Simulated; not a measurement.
Here is a calculation.

File input.yaml:

```yaml
crystal:
  lattice:
    - [-2.1, 2.1, 4.0]
    - [2.1, -2.1, 4.0]
    - [2.1, 2.1, -4.0]
  atoms:
    - { symbol: Mo, position: [0.742, 0.742, 0.0] }
    - { symbol: Mo, position: [0.492, 0.992, 0.5] }
    - { symbol: Mo, position: [0.008, 0.508, 0.5] }
    - { symbol: Mo, position: [0.258, 0.258, 0.0] }
    - { symbol: "N", position: [0.75, 0.25, 0.5] }
    - { symbol: "N", position: [0.0, 0.0, 0.0] }
hamiltonian:
  xc: r2scan
  pseudopotentials: { kind: paw }
kpoints:
  mp_grid: { grid: [9, 9, 9] }
scf:
  occupations: { method: fermi_dirac, width: 0.05 }
output:
  forces: true
  stress: true
  eigenvalues: true
relax:
  f_tol: 0.01
  max_steps: 40
  cell: { stress_tol: 0.05, p_target: 10.0 }
```

Potentials or basis: built-in PAW.

Launch:

```sh
$ dft run input.yaml --threads 2 --pin off --max-ram 5632MiB --backend cpu --events-out ev --progress --plain --runs-dir out
```

(1) Predict the space group after relaxing (to 0.05 Å).

(2) Estimate the relaxed volume.

(3) What does it give for the relaxed cell?

Results:

(1) I4_1/amd (No. 141).

(2) 11.61 Å³/atom.

(3) a = 4.917 Å, b = 4.917 Å, c = 4.917 Å, α = 129.17°, β = 129.17°, γ = 74.74°.

Caveat: the PAW data sets come from PBE, with cores solved anew for the run's functional, which leaves a small shift of forces and pressure.

The r2SCAN cell relaxation behind this (6 atoms in its input) took 89 s of wall time on 2 threads of Arm Neoverse V1, with a peak memory of 0.78 GiB. The host was shared with other jobs. The program was a development build.
